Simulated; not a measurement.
NiS:

```
Ni S
1.0
     3.42500    0.00000    0.00000
    -1.71250    2.96614    0.00000
     0.00000    0.00000    5.34000
Ni S
2 2
Cartesian
  0.0000 0.0000 2.6700
  0.0000 0.0000 0.0000
  1.7125 0.9887 4.0050
  0.0000 1.9774 1.3350
```

Base run:

- Program: an electronic-structure code
- Functional: PBEsol
- Potentials or basis: built-in PAW
- Cutoff: 420 eV (not typed: the program's choice for these potentials)
- k mesh: 8 × 8 × 4
- Occupations: fermi-dirac, width 0.05 eV
- Spin: collinear spin, ferromagnetic start
- Starting moments: [0.75, 0.75, 0.0, 0.0] μB
- Fixed moment: 1.5 μB

Its results: pressure -7.2 GPa; site moments Ni +0.55; S +0.15 μB.

The run is repeated on the same cell with these changes: fixed moment from 1.5 μB to 4 μB; moments at the start from [0.75, 0.75, 0.0, 0.0] to [2.0, 2.0, 0.0, 0.0]. What comes out?

Pressure 1.2 GPa; site moments Ni +1.33; S +0.49 μB.

Caveats: the total moment is fixed, so each spin has its own Fermi level; the PAW data sets come from PBE, with cores solved anew for the run's functional, which leaves a small shift of forces and pressure; the thresholds are loose for stress.

Of two timed runs behind this (PBEsol single point; inputs of 4 atoms), the shorter took 1.2 s of wall time and the longer 1.3 s, on 2 threads of AMD EPYC 9R45 (Zen 5). The hosts were shared with other jobs. The program was a development build.
